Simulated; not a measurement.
## Point defect: N on a C site in SiC

Computed with an electronic-structure code, DFT PBE, scalar-relativistic, plane waves, PAW. (420 eV cutoff, 3×3×3 k-mesh, Gaussian smearing of 0.01 eV, collinear spin in charge 0 alone)

Host crystal, relaxed:

```
Si C
1.0
     0.00000    2.18986    2.18986
     2.18986    0.00000    2.18986
     2.18986    2.18986    0.00000
Si C
1 1
Cartesian
  3.2848 3.2848 3.2848
  0.0000 0.0000 0.0000
```

Supercell of 16 atoms, rows in host cell vectors: 0 -2 2; 0 0 2; -2 0 2. Atoms relax at the host's cell from a start displaced at random by 0.06 Å near the defect, so other minima may exist. The cell is small, so energies carry finite-size errors of tenths of an eV. The host's Kohn–Sham gap is 1.37 eV. Atoms are taken from and returned to the elements' standard states. Charged cells are corrected for image charges with the computed static dielectric tensor (mean 10.4) and aligned with the host's potential at far atoms (alignment terms reach 0.01 eV; the program doubts the alignment in some charges, where it is up to 0.01 eV). No band-filling term is added, and the Fermi level counts from the host's valence band top.

Defect: N on a C site set at (0.000, 0.000, 0.000) of the host cell. Before relaxation its nearest neighbours are 4 Si at 1.90 Å.

```tsv
charge	E_f at the valence band top (eV)	over the neutral state (eV)	moment (μB)	largest move (Å)	atoms near the site
+1	-1.93	-1.59	0.00	0.03	4 Si at 1.93 Å
0	-0.34	0.00	0.19	0.05	4 Si at 1.95 Å
```

Among the charges computed the stable one is +1 at the valence band top and stays so across the gap. In charge 0 the extra carrier would gain by moving to a band edge of the host, so it isn't bound in the gap. In charge 0 the cell has partly filled bands: a level of the defect may be part filled, the carrier may sit in the host's bands, or levels may cross between the k points, so transitions that involve it are doubtful. Fractional moments come from partly filled bands of the small cell.

Cost: 3 runs of about 7.1 core-minutes in all, on AMD EPYC (Zen 3) (shared hosts).